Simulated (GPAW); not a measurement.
The system is TiSe2.

```xyz
3
Lattice="3.5360 0.0000 0.0000 -1.7680 3.0623 0.0000 0.0000 0.0000 6.0040" Properties=species:S:1:pos:R:3 pbc="T T T"
Se    1.7680    1.0208    4.4718
Se    0.0000    2.0415    1.5322
Ti    0.0000    0.0000    0.0000
```

- Program: GPAW 26.7.0
- Task: relaxation of cell and atoms
- Functional: RPBE
- Dispersion: D3
- Potentials or basis: the program's PAW data sets (release 1.2.1) made for this functional
- Cutoff: 600 eV
- Basis: pw
- k mesh: 6 × 6 × 3
- Occupations: fermi-dirac, width 0.05 eV
- Spin: no spin polarisation

At the start: pressure 1.6 GPa; volume 21.67 Å³/atom.

How do energy, volume and symmetry change on relaxing?

Over 3 steps the energy falls by 2.5 meV/atom and the volume is 21.91 Å³/atom (+1.1 %); space group P-3m1 (No. 164, to 0.05 Å).

Step by step:
```
step  energy change (eV)  largest force (eV/Å)  pressure (GPa)  volume (Å³)
   1              0.0000                0.2194            1.60        65.01
   2             -0.0034                0.1450            1.17        65.21
   3             -0.0074                0.0300            0.16        65.73
```

Final structure:
```
Se Ti
1.0
     3.54681    0.00000    0.00000
    -1.77340    3.07163    0.00000
     0.00000    0.00000    6.03296
Se Ti
2 1
Direct
  0.66667 0.33333 0.74309
  0.33333 0.66667 0.25691
  0.00000 0.00000 0.00000
```

Caveat: the real-space grid changes only in steps as the cell moves.

The RPBE+D3 cell relaxation behind this (3 atoms in its input) took 17 s of wall time on one thread of AMD EPYC 9R45 (Zen 5). The host was shared with other jobs.
